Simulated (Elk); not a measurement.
# PrTl: Fourier components of the all-electron density

```
CELL_PARAMETERS angstrom
3.91563 0.00000 0.00000
0.00000 3.91563 0.00000
0.00000 0.00000 3.91563
ATOMIC_POSITIONS crystal
Pr 0.00000 0.00000 0.00000
Tl 0.50000 0.50000 0.50000
```

Atoms are numbered in the order listed.

Structure from Materials Project entry mp-12599 (possibly hypothetical), not relaxed further.

Where the f shell is localised, expect the real compound to differ from this run without U.

Runs of this kind can end on a higher state of the open shell or of the magnetic order, so this needn't be the ground state of the method.

No spin–orbit coupling, which matters for the heavy atoms here.

Theory: DFT, PBE, all-electron APW+lo, Dirac cores, scalar-relativistic bands in Elk 11.2.3 with local patches.

Sampling and basis: a Γ-centred 9×9×9 k mesh, Fermi–Dirac smearing of 0.0816 eV, R·Kmax = 8 on the mean sphere radius, lmax = 10, spin-polarised from start moments Pr1 up, ending with a cell moment of 2.77 μB; no run of a second program bears this one out, and levels, gaps and moments can depend on Elk's basis and start.

|F| is in electrons for the cell listed above (2 atoms), for atoms at rest (no thermal factor, no anomalous dispersion); h k l refer to that cell's reciprocal vectors, one member of each set of equal d and |F|.

```tsv
h k l	count	d (Å)	sin θ/λ (1/Å)	F modulus (e)
0 1 0	6	3.9156	0.128	22.36
0 1 -1	12	2.7688	0.181	118.89
1 -1 -1	8	2.2607	0.221	?
2 0 0	6	1.9578	0.255	108.01
1 0 2	24	1.7511	0.286	20.06
2 -1 -1	24	1.5985	0.313	100.33
2 -2 0	12	1.3844	0.361	94.41
2 1 -2	24	1.3052	0.383	18.44
3 0 0	6	1.3052	0.383	18.47
3 0 1	24	1.2382	0.404	?
3 1 -1	24	1.1806	0.424	?
2 2 2	8	1.1303	0.442	85.54
0 2 3	24	1.0860	0.460	17.06
2 -3 -1	48	1.0465	0.478	82.14
0 0 4	6	0.9789	0.511	79.09
0 4 -1	24	0.9497	0.526	16.08
3 2 2	24	0.9497	0.526	16.07
3 3 0	12	0.9229	0.542	76.51
1 1 -4	24	0.9229	0.542	76.44
3 1 -3	24	0.8983	0.557	15.59
```

Fill in the row 3 1 -1.

|F| = 17.73 e.

Fill in the row 1 -1 -1.

|F| = 20.97 e.

Fill in the row 3 0 1.

|F| = 89.58 e.

What is F(000)?

The number of electrons in the cell, 140.

Run time: the Elk run behind this (2 atoms in its input) took 3.3 min (wall time) on one thread (processor not recorded).
